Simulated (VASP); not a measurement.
# AgPd (R-3m) in VASP: notebook, part 2 of 2

VASP 6.6.1. Earlier steps stand in the parts before.

### Step 3. Single point, PBE

File INCAR:

```
PREC = Accurate
ENCUT = 520
EDIFF = 1E-6
ISMEAR = 0
SIGMA = 0.1
LREAL = F
LASPH = T
NELM = 60
ALGO = Normal
ISIF = 2
LWAVE = F
LCHARG = T
GGA = PE
LELF = T
LVHAR = T
NBANDS = 18
```

File KPOINTS:

```
Automatic mesh
0
Gamma
  6 6 6
```

File POSCAR:

```
AgPd
1.0
    1.4119428162      0.8151855650      4.6343553347
   -1.4119428162      0.8151855650      4.6343553347
    0.0000000000     -1.6303711301      4.6343553347
Ag Pd
1 1
Direct
    0.5340000000      0.5320000000      0.9890000000
    1.0340000000      1.0320000000      1.4890000000
```

Potentials or basis: VASP PAW PBE potentials, release 64 (Ag, Pd).

Run with:

```console
cat potpaw_PBE.64/Ag/POTCAR potpaw_PBE.64/Pd/POTCAR > POTCAR
mpirun -np 1 vasp_std > vasp.out
```

OUTCAR:

```text
PREC = Accurate
   ENCUT = 520
   EDIFF = 1E-6
   ISMEAR = 0
   LREAL = F
   LASPH = T
   NELM = 60
   ISIF = 2
   GGA = PE

 ion  position               nearest neighbor table
   1  0.534  0.532  0.989-   2 2.83   2 2.83   2 2.83   2 2.83   2 2.83   2 2.83
   2  0.034  0.032  0.489-   1 2.83   1 2.83   1 2.83   1 2.83   1 2.83   1 2.83

  LATTYP: Found a trigonal (rhomboedric) cell.
 ALAT       =     4.9127751210
 COS(alpha) =     0.8347998483

  Lattice vectors:

 A1 = (   1.4119428162,   0.8151855650,   4.6343553347)
 A2 = (  -1.4119428162,   0.8151855650,   4.6343553347)
 A3 = (   0.0000000000,  -1.6303711301,   4.6343553347)

Analysis of symmetry for initial positions (statically):
=====================================================================
 Subroutine PRICEL returns:
 Original cell was already a primitive cell.

 Routine SETGRP: Setting up the symmetry group for a
 trigonal (rhombohedral) supercell.

 Subroutine GETGRP returns: Found 12 space group operations
[... 164 lines left out ...]
  ---------------------------------------------------
  free energy    TOTEN  =        -8.09427357 eV

  energy without entropy =       -8.08978252  energy(sigma->0) =       -8.09202805

 E-fermi :   8.6281     XC(G=0): -12.6212

 val. band max:        8.6161155694   @ k =   0.5000   0.3333   0.3333
 cond. band min:       8.6405764174   @ k =  -0.3333   0.5000   0.3333
 fundamental gap:      0.0244608480
 Fermi energy:         8.6281080308

 k-point     1 :       0.0000    0.0000    0.0000
  band No.  band energies     occupation
      1       1.4640      2.00000
      2       2.9634      2.00000
      3       4.3042      2.00000
      4       4.3042      2.00000
      5       5.1795      2.00000
      6       5.1795      2.00000
[... 481 lines left out ...]
      5       5.1721      2.00000
      6       5.7933      2.00000
[... 10 lines left out ...]
     17      23.8995      0.00000
     18      25.9076      0.00000

 [... further k-points ...]

------------------------ aborting loop because EDIFF is reached ----------------------------------------

  FORCE on cell =-STRESS in cart. coord.  units (eV):
  Direction    XX          YY          ZZ          XY          YZ          ZX
  --------------------------------------------------------------------------------------
  -------------------------------------------------------------------------------------
  Total        0.5129669      0.5129669      0.7001992      0.0000000     -0.0000000      0.0000000
  in kB       25.6794516     25.6794516     35.0524223      0.0000000     -0.0000000      0.0000000
  external PRESSURE =      28.8037751 kB  Pullay stress =       0.0000000 kB

 VOLUME and BASIS-vectors are now :
 -----------------------------------------------------------------------------
  energy-cutoff  :      520.00
  volume of cell :       32.00
      direct lattice vectors                 reciprocal lattice vectors
     1.411942816  0.815185565  4.634355335     0.354121990  0.204452426  0.071926581
    -1.411942816  0.815185565  4.634355335    -0.354121990  0.204452426  0.071926581
     0.000000000 -1.630371130  4.634355335     0.000000000 -0.408904853  0.071926581

 POSITION                                       TOTAL-FORCE (eV/Angst)
 -----------------------------------------------------------------------------------
      0.00282     -0.74345      9.52360         0.000000      0.000000     -0.000000
      0.00282     -0.74345      2.57207         0.000000     -0.000000      0.000000
 -----------------------------------------------------------------------------------
    total drift:                                0.000000      0.000001     -0.000008

  FREE ENERGIE OF THE ION-ELECTRON SYSTEM (eV)
  ---------------------------------------------------
  free  energy   TOTEN  =        -8.0942735727 eV

  energy  without entropy=       -8.0897825229  energy(sigma->0) =       -8.09202805
```

OSZICAR:

```text
N       E                     dE             d eps       ncg     rms          rms(c)
DAV:   1     0.118171373074E+03    0.11817E+03   -0.10740E+04  1152   0.113E+03
DAV:   2    -0.654746506142E+01   -0.12472E+03   -0.11796E+03  1192   0.258E+02
DAV:   3    -0.868089248640E+01   -0.21334E+01   -0.21238E+01  1366   0.375E+01
DAV:   4    -0.869117942671E+01   -0.10287E-01   -0.10286E-01  1294   0.251E+00
DAV:   5    -0.869132048100E+01   -0.14105E-03   -0.14105E-03  1316   0.320E-01    0.842E+00
DAV:   6    -0.817642570215E+01    0.51489E+00   -0.21819E+00  1220   0.227E+01    0.622E+00
DAV:   7    -0.811743921968E+01    0.58986E-01   -0.53647E-01  1214   0.880E+00    0.299E+00
DAV:   8    -0.809755170696E+01    0.19888E-01   -0.76419E-02  1230   0.390E+00    0.166E+00
DAV:   9    -0.809432406231E+01    0.32276E-02   -0.82559E-03  1280   0.105E+00    0.890E-02
DAV:  10    -0.809427605414E+01    0.48008E-04   -0.25274E-04  1256   0.134E-01    0.562E-02
DAV:  11    -0.809427560864E+01    0.44550E-06   -0.43793E-05  1300   0.556E-02    0.148E-02
DAV:  12    -0.809427341246E+01    0.21962E-05   -0.22900E-06   972   0.201E-02    0.379E-03
DAV:  13    -0.809427357270E+01   -0.16024E-06   -0.16898E-07   644   0.519E-03
   1 F= -.80942736E+01 E0= -.80920280E+01  d E =-.449105E-02
```

stdout:

```text
POSCAR found type information on POSCAR AgPd
 POSCAR found :  2 types and       2 ions
 scaLAPACK will be used
 LDA part: xc-table for (Slater+PW92), standard interpolation
 POSCAR, INCAR and KPOINTS ok, starting setup
 FFT: planning ... GRIDC
 FFT: planning ... GRID_SOFT
 FFT: planning ... GRID
 WAVECAR not read
 entering main loop
```

Wall time 40 s (1 thread of Intel Xeon Platinum 8488C (Sapphire Rapids), shared host); peak memory 0.24 GiB.

Results:

```yaml
Free_energy: -8.0943 eV
Pressure: 2.9 GPa
Band_gap_on_the_k_mesh: none (metal or under the smearing width)
```

Stress tensor (GPa, compression positive):
```
2.57 0.00 0.00
0.00 2.57 0.00
0.00 0.00 3.51
```

Levels at points of the mesh, in eV from the Fermi level:
```tsv
k point	band 7	band 8	band 9	band 10	band 11	band 12	band 13	band 14	band 15	band 16
(0.00, 0.00, 0.00)	-3.18	-1.90	-1.90	-0.53	-0.53	0.55	5.64	16.22	16.93	19.73
(0.50, 0.00, 0.00)	-2.34	-2.17	-1.32	0.12	2.27	2.98	7.57	8.24	12.82	13.40
(0.50, 0.50, 0.00)	-1.45	-0.66	-0.36	0.14	0.54	2.78	5.67	8.99	12.11	12.19
(0.50, 0.50, 0.50)	-3.11	-2.64	-2.19	-2.19	-0.84	-0.84	12.71	13.19	17.66	17.76
```

Caveat: the k mesh is coarse (spacing up to 0.43 Å⁻¹), so the values aren't converged.
